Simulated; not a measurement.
Calculated ¹⁷O NMR of the central transition for Li2Ti3ZnO8

Cell: a Materials Project structure (computed, not necessarily an observed phase), atoms as given.

```cif
data_Li2Ti3ZnO8
_symmetry_space_group_name_H-M 'R3m:H'
_symmetry_Int_Tables_number 160
_cell_length_a 5.9836
_cell_length_b 5.9836
_cell_length_c 14.5852
_cell_angle_alpha 90.000
_cell_angle_beta 90.000
_cell_angle_gamma 120.000
loop_
_atom_site_label
_atom_site_type_symbol
_atom_site_symmetry_multiplicity
_atom_site_Wyckoff_symbol
_atom_site_fract_x
_atom_site_fract_y
_atom_site_fract_z
Li1 Li 3 a 0.0000 0.0000 0.6256
Li2 Li 3 a 0.0000 0.0000 0.2458
Ti Ti 9 b 0.1638 0.8362 0.4595
Zn Zn 3 a 0.0000 0.0000 0.0077
O7 O 3 a 0.0000 0.0000 0.8670
O8 O 9 b 0.1530 0.8470 0.7186
O11 O 3 a 0.0000 0.0000 0.3846
O12 O 9 b 0.8478 0.1522 0.5283
```

One atom of each set is listed; the run and its k-mesh use a cell of 14 atoms with edges of 5.96, 5.96, 5.96 Å.

All values are calculated (DFT, PBE, plane waves and PAW, scalar-relativistic, 420 eV cutoff, Γ-centred 5×5×5 k-points, Fermi–Dirac smearing 0.02 eV), not measured.

¹⁷O has I = 5/2 and Q = -25.58 mb (Pyykkö 2018); at 14.1 T its Larmor frequency is ν₀ = 81.4 MHz. Only the quadrupole interaction is simulated: positions count from each site's isotropic chemical shift, and J coupling is left out, as are shift anisotropy and dipolar coupling, which fast spinning averages.

Task: Give C_Q, η, the quadrupolar product P_Q = |C_Q|(1 + η²/3)^½, the second-order isotropic shift and the breadth of the pattern (fast magic-angle spinning) for each O site.

Result: 

```csv
site,first shell,C_Q (MHz),η,P_Q (MHz),δ_QIS (ppm),breadth (kHz)
O7,"1 Zn at 2.05 Å, 3 Ti at 2.06 Å",-1.77,0.00,1.77,-2.82,0.492
O8,"1 Zn at 1.98 Å, 2 Ti at 2.00 Å, 1 Li at 2.09 Å",-2.63,0.74,2.86,-7.42,1.38
O11,"3 Ti at 2.02 Å, 1 Li at 2.02 Å",0.430,0.00,0.430,-0.167,0.0292
O12,"2 Ti at 1.92 Å, 2 Li at 2.02–2.12 Å; also 1 Zn at 3.31 Å",1.20,0.39,1.23,-1.36,0.256
```

δ_QIS = −(ν_Q²/30ν₀²)[I(I+1) − 3/4](1 + η²/3) × 10⁶ ppm with ν_Q = 3|C_Q|/[2I(2I−1)]; it falls as 1/B₀² in ppm, and the breadth as 1/B₀ in kHz.

An axis of threefold or higher order runs through O7 and O11, so V_zz lies along it and η is zero.

Hardware: 1 thread of Arm Neoverse V1 (aarch64; 8 cores open to the job, memory cap 2.5 GiB, no GPU), a shared host with a load of 0.4 a core. Wall time 33 s, CPU time 33 s, peak memory 0.5 GiB.
